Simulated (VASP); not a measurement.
Runs of VASP 6.6.1 on NbRh. The structure is tetragonal, space group P4/mmm (No. 123). The conventional cell has a = 2.842 Å, b = 2.842 Å, c = 3.809 Å, α = 90.00°, β = 90.00°, γ = 90.00°. Around Rh (site symmetry 4/mmm) lie 8 Nb at 2.77 Å and 4 Rh at 2.84 Å. Around Nb (site symmetry 4/mmm) lie 8 Rh at 2.77 Å and 4 Nb at 2.84 Å. 

| task | level | spin | cell | k mesh | cutoff (eV) | gap on the mesh (eV) | pressure (GPa) | relaxed volume (Å³/atom) |
| --- | --- | --- | --- | --- | --- | --- | --- | --- |
| relaxation of cell and atoms | revPBE | off | relaxed | 9 × 9 × 7 | 600 | none | 0.1 | 16.01 |
| band structure | revPBE | off | as given | 9 × 9 × 7 | 520 | - | (b) | - |
| relaxation of cell and atoms | RPBE | off | relaxed | 9 × 9 × 7 | 600 | none | 0.0 | (a) |
| band structure | RPBE | off | as given | 9 × 9 × 7 | 520 | - | 10.8 | - |
| relaxation of cell and atoms | BLYP | off | relaxed | 9 × 9 × 7 | 600 | none | 0.0 | 16.57 |

Alike in all rows: potentials or basis VASP PAW PBE potentials, release 64 (Rh_pv, Nb_sv); smearing fermi-dirac 0.05 eV.

Problem. Estimate the missing entries.

Solution. (a) 16.10; (b) 9.7.

Caveats: the PAW data sets were made with another functional, which shifts forces and pressure a little.

A k mesh can miss the band edges, and the runs leave out spin-orbit coupling on Nb, Rh.

A gap of «none» marks a metal or a gap under the smearing width.

Runs at the PBE level aren't shown here.

Wall-clock times with 2 atoms in the input: RPBE band structure, 27 s; revPBE band structure, 42 s; RPBE cell relaxation, 59 s; BLYP cell relaxation, 1.7 min; revPBE cell relaxation, 2.2 min. They ran on one MPI rank of Intel Xeon 6975P-C (Granite Rapids). Launch command: `mpirun -np 1 vasp_std > vasp.out`. This isn't a like-for-like benchmark. The hosts were shared with other jobs, which can slow a run.
